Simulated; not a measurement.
Runs of the program on TaC. It takes space group Fm-3m (No. 225, cubic). The conventional cell has a = 4.446 Å, b = 4.446 Å, c = 4.446 Å, α = 90.00°, β = 90.00°, γ = 90.00°. Ta (site symmetry m-3m) has 6 C at 2.22 Å as nearest neighbours. Around C (site symmetry m-3m) lie 6 Ta at 2.22 Å.

```tsv
task	level	potentials or basis	spin	cell	k mesh	cutoff (eV)	smearing	basis error allowed	gap on the mesh (eV)	pressure (GPa)
relaxation of cell and atoms	PBE+D3(BJ)	all-electron LAPW, scalar-relativistic	off	relaxed	10 × 10 × 10	-	fermi-dirac 0.05 eV	0.001 eV/atom	-	0.0
single point	PBE	all-electron LAPW, scalar-relativistic	off	as given	7 × 7 × 7	288	fermi-dirac 0.06 eV	0.003 eV/atom	none	(a)
single point	PBE	all-electron LAPW, scalar-relativistic	off	as given	10 × 10 × 10	330	gaussian 0.027 eV	0.001 eV/atom	none	6.5
single point	PBE	all-electron LAPW, scalar-relativistic	off	as given	10 × 10 × 10	330	gaussian 0.028 eV	0.001 eV/atom	none	6.5
single point	PBE	all-electron LAPW, scalar-relativistic	off	as given	10 × 10 × 10	330	gaussian 0.018 eV	0.001 eV/atom	none	6.5
phonons	PBE	all-electron LAPW, scalar-relativistic	off	as given	7 × 7 × 7	353	fermi-dirac 0.05 eV	0.001 eV/atom	none	-
band structure	LDA	all-electron LAPW, relativistic spinors	SOC, no magnetisation	as given	7 × 7 × 7	331	fermi-dirac 0.05 eV	0.001 eV/atom	-	-8.1
```

Task: Estimate the missing entries.

Result: (a) 6.6.

Caveats: the k mesh is thin for a metal, which can move the energy by tens of meV per atom (some runs); a metal's response needs a denser mesh (some runs).

A k mesh can miss the band edges, and rows without SOC leave out spin-orbit coupling on Ta.

A gap of «none» marks a metal or a gap under the smearing width.

Wall-clock times: PBE single point (4 runs, 2 atoms), 4.4 to 9.5 s each; PBE+D3(BJ) cell relaxation (2 atoms), 21 s; PBE phonon run, 27 s; LDA band structure with spin-orbit coupling (2 atoms), 78 s. They ran on one thread of Arm Neoverse V2. Launch command: `dft run input.yaml --threads 1 --pin off --max-ram 3072MiB --backend cpu --events-out ev --progress --plain --runs-dir out`. The times give a sense of scale, and aren't a controlled comparison. The hosts were shared with other jobs. The program was a development build.
